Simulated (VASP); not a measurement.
MgTe: single point with PBE

Crystal: MgTe.

```
Mg Te
1.0
     3.25466    3.25466    0.00000
    -3.25466    3.25466    0.00000
     0.00000    0.00000    6.37912
Mg Te
2 2
Direct
  0.00000 0.00000 0.00000
  0.50000 0.50000 0.50000
  0.50000 0.00000 0.25000
  0.00000 0.50000 0.75000
```

The cell comes from a database or a generator and needn't be the stable form of this composition.

The cell isn't the ideal one: strain along c alone, the other axes held, atoms relaxed: -2.0 %.

```
Program             : VASP 6.6.1
Task                : single point
Functional          : PBE
Potentials or basis : VASP PAW PBE potentials, release 64 (Mg, Te)
Cutoff              : 520 eV
k mesh              : 6 × 6 × 4
Occupations         : gaussian, width 0.02 eV
Spin                : no spin polarisation
```

| Quantity | Value |
| --- | --- |
| Pressure | 0.7 GPa |
| Band gap on the k mesh | 2.37 eV |

Stress tensor (GPa, compression positive):
```
0.60 0.00 0.00
0.00 0.60 0.00
0.00 0.00 0.87
```

Levels at points of the mesh, in eV from the valence-band top:
```csv
k point,band 4,band 5,band 6,band 7,band 8,band 9,band 10,band 11,band 12,band 13
"(0.00, 0.00, 0.00)",-1.27,-1.27,-0.05,-0.05,0.00,2.37,2.78,3.40,5.41,5.41
"(0.50, 0.00, 0.00)",-2.61,-1.54,-1.54,-0.53,-0.53,4.21,4.21,5.68,5.68,6.13
"(0.50, 0.50, 0.00)",-3.10,-1.19,-1.19,-1.18,-1.18,2.83,2.83,3.54,3.54,9.42
"(0.00, 0.00, 0.50)",-1.90,-0.75,-0.75,-0.75,-0.75,3.93,3.93,4.11,4.11,6.85
"(0.50, 0.00, 0.50)",-3.24,-0.50,-0.50,-0.40,-0.40,3.17,3.17,5.41,5.41,5.55
"(0.50, 0.50, 0.50)",-2.73,-1.90,-1.90,-1.48,-1.48,4.62,4.62,5.66,5.66,6.27
```

Run time: 33 s on 1 thread of Intel(R) Xeon(R) Platinum 8488C (Sapphire Rapids) (shared host), peak memory 0.27 GiB.

Caveat: spin-orbit coupling is left out, which moves the levels of the heavy elements. A k mesh can miss the band edges.
